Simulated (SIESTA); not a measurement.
BaF2:

```
Ba F
1.0
     4.45539    0.00000    0.00000
    -2.22770    3.85848    0.00000
     0.00000    0.00000    6.21667
Ba F
2 4
Direct
  0.66667 0.33333 0.75000
  0.33333 0.66667 0.25000
  0.33333 0.66667 0.75000
  0.66667 0.33333 0.25000
  0.00000 0.00000 0.00000
  0.00000 0.00000 0.50000
```

The cell comes from a database or a generator and needn't be the stable form of this composition.

Base run:

```yaml
Program: SIESTA 5.4.2
Functional: vdW-DF-cx
Potentials_or_basis: PseudoDojo 0.4 standard (PBE files)
Basis: DZP (energy shift 0.003 Ry; two zetas on semicore shells; d shell added on Ba)
Grid_cutoff: 800 Ry
Energy_shift: 0.003 Ry
k_mesh: 7 × 7 × 5
Occupations: fermi-dirac, width 0.05 eV
Spin: no spin polarisation
```

Its results: band gap on the k mesh 5.80 eV, direct; pressure -3.4 GPa.

The run is repeated on the same cell with these changes: functional from vdW-DF-cx to BLYP. What comes out?

Band gap on the k mesh 5.94 eV, direct; pressure 1.8 GPa.

Caveats: this set's barium file shifts pressures by up to 1 GPa against other sets; the potentials were made for another functional, which shifts forces and pressure; spin-orbit coupling is left out, which moves the levels of the heavy elements; the basis of atomic orbitals isn't converged, which shifts pressures, moduli and gaps.

Wall-clock times with 6 atoms in the input: BLYP band structure, 2.2 min; vdW-DF-cx band structure, 5 min. They ran on one thread of Intel Xeon Platinum 8375C (Ice Lake). Launch command of the longer: `siesta BaF2.fdf > BaF2.out 2>&1`. This isn't a like-for-like benchmark. The hosts were shared, so the times are rough.
